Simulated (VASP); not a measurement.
A run of VASP 6.6.1 is set up as follows.

File INCAR:

```
SYSTEM = RbCl
ALGO     = Fast           ! electronic algorithm
EDIFF    = 1E-7           ! SCF threshold, eV
ENCUT    = 520            ! plane-wave cutoff, eV
GGA      = PE             ! functional
ISIF     = 2              ! what is computed and relaxed
ISMEAR   = 0              ! smearing method
LASPH    = .TRUE.         ! aspherical terms in the spheres
LCHARG   = .TRUE.         ! write CHGCAR
LELF     = .TRUE.         ! ELF
LREAL    = .FALSE.        ! projectors in reciprocal space
LVHAR    = .TRUE.       
LWAVE    = .FALSE.        ! write WAVECAR
NBANDS   = 15             ! bands
NELM     = 100            ! most SCF steps
PREC     = Accurate       ! precision mode
SIGMA    = 0.02           ! smearing width, eV
```

File KPOINTS:

```
k-points
0
G
  6 6 6
  0 0 0
```

POSCAR

```
RbCl
1.0
    3.9984793608      0.0000000000      0.0000000000
    0.0000000000      3.9984793608      0.0000000000
    0.0000000000      0.0000000000      3.9984793608
Rb Cl
1 1
Direct
    0.0000000000      0.0000000000      0.0000000000
    0.5000000000      0.5000000000      0.5000000000
```

Potentials or basis: VASP PAW PBE potentials, release 64 (Rb_sv, Cl).

Launch:

```bash
$ cat potpaw_PBE.64/Rb_sv/POTCAR potpaw_PBE.64/Cl/POTCAR > POTCAR
$ mpirun -np 1 vasp_std > vasp.out
```

Q: Predict the pressure.

A: 0.0 GPa.

Q: Estimate the band gap on the k mesh.

A: 4.76 eV, indirect (least direct gap 4.86 eV).

A k mesh can miss the band edges. A hybrid or GW would open this gap; PBE tends to underestimate it.

The PBE single point behind this (2 atoms in its input) took 21 s on one MPI rank of Intel Xeon 6975P-C (Granite Rapids). The host was shared with other jobs.
